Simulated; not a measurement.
## CrB: how the free axis answers a strain

CrB, Cmcm, a = 2.893 Å, b = 7.773 Å, c = 2.894 Å. The structure is a COD entry; whether it is the stable form wasn't checked. The program: PBEsol, PAW, 420 eV, Γ-centred 12×6×12 mesh on 8 atoms, Gaussian smearing 0.10 eV; no spin polarisation. Series: uniaxial strain along c, with a, b and atoms relaxed; x is the strain in per cent. y is the change of a in per cent of 2.893 Å.

```
x (%) y (%)
 -6.0      ?
 -4.0   1.34
 -2.0   0.62
  0.0   0.00
  2.0  -0.57
  4.0  -1.12
  6.0  -1.69
```

Q: Fit y = c1 x + c2 x² to the other rows, say what c1 measures, and predict the missing y.

A: Least squares on the rows shown. y = −0.3091 x + 0.005244 x². So −c1 = 0.309 is Poisson's ratio for this pair of axes. Along b the same runs (not shown) give 0.16. With a term in x³ added, the coefficient of x becomes -0.2948, 5 % less, which shows how far this figure hangs on the form. At x = -6.0 the fit asked for gives 2.04 %. The run gave 2.26 %, so the fit is 0.22 % too low, 5.6 % of the span of the series, against an rms of 0.03 % on the fitted rows. The row lies outside the fitted range. With a term in x³ added, a fit to the same known rows predicts 2.18 %, so most of the miss is curvature that the known rows already hold.

Spin polarisation was left out, and a magnetic state may lie lower.

Wall time of the runs with 8 atoms in the input, where recorded: PBEsol single point, 30 s; PBEsol cell relaxation (6 runs), 2.8 to 4.9 min each. They ran on one thread of Arm Neoverse V1. Launch command: `dft run input.yaml --threads 1 --pin off --max-ram 2560MiB --backend cpu --events-out ev --progress --plain --runs-dir out`. This isn't a like-for-like benchmark. The hosts were shared, and the program was a development build.
